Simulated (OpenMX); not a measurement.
## TiClO under changes of volume

One of the cells (17.144 Å³/atom); the others are scaled copies at fixed shape and fractional positions:

```xyz
6
Lattice="3.3800 0.0000 0.0000 0.0000 3.7900 0.0000 0.0000 0.0000 8.0300" Properties=species:S:1:pos:R:3 pbc="T T T"
Ti    1.6900    0.0000    7.0503
Ti    0.0000    1.8950    0.9797
Cl    0.0000    0.0000    5.4604
Cl    1.6900    1.8950    2.5696
O     0.0000    0.0000    0.5220
O     1.6900    1.8950    7.5080
```

```yaml
Program: OpenMX 3.8.5
Functional: LDA
Potentials_or_basis: OpenMX 2013 LDA set, Ti7.0-s3p2d2, Cl7.0-s2p2d1f1, O6.0-s2p2d1, fixed grid of 40 × 45 × 96 points
k_mesh: 9 × 7 × 5
Occupations: fermi-dirac, width 0.05 eV
Spin: no spin polarisation
```

```tsv
volume (Å³/atom)	energy over the lowest point (meV/atom)	largest force (eV/Å)
16.116	2.23	1.730
16.459	0.00	1.723
16.801	3.22	1.704
17.144	11.32	1.707
17.487	23.80	1.698
17.830	?	?
18.173	60.11	1.681
```

Task: What does the run at 17.830 Å³/atom give?

Result: Energy over the lowest point 40.21 meV/atom; largest force 1.680 eV/Å.

Worked out: A Birch-Murnaghan fit of order 3 (a polynomial in V^(-2/3)) to the other rows has its minimum at 16.42 Å³/atom with B0 = V·E''(V) = 123 GPa and B' = 4.3 at fixed shape and positions, which overstates the stiffness. It gives 40.20 meV/atom at 17.830 Å³/atom, against the run's 40.21.

Energies are extrapolated to zero smearing.

Caveats: the cell's inner coordinates are idealised or old, which leaves forces on the atoms; the basis of atomic orbitals isn't converged, which shifts pressures, moduli and gaps.

Run times: 7 timed runs behind this (LDA single point; inputs of 6 atoms) took 9 to 10 min of wall time each (median 9.7 min), on one thread of Intel Xeon Platinum 8259CL (Skylake/Cascade Lake). Launch command: `openmx TiClO.dat -nt 1 > TiClO.std`. The hosts were shared with other jobs, which can slow a run.
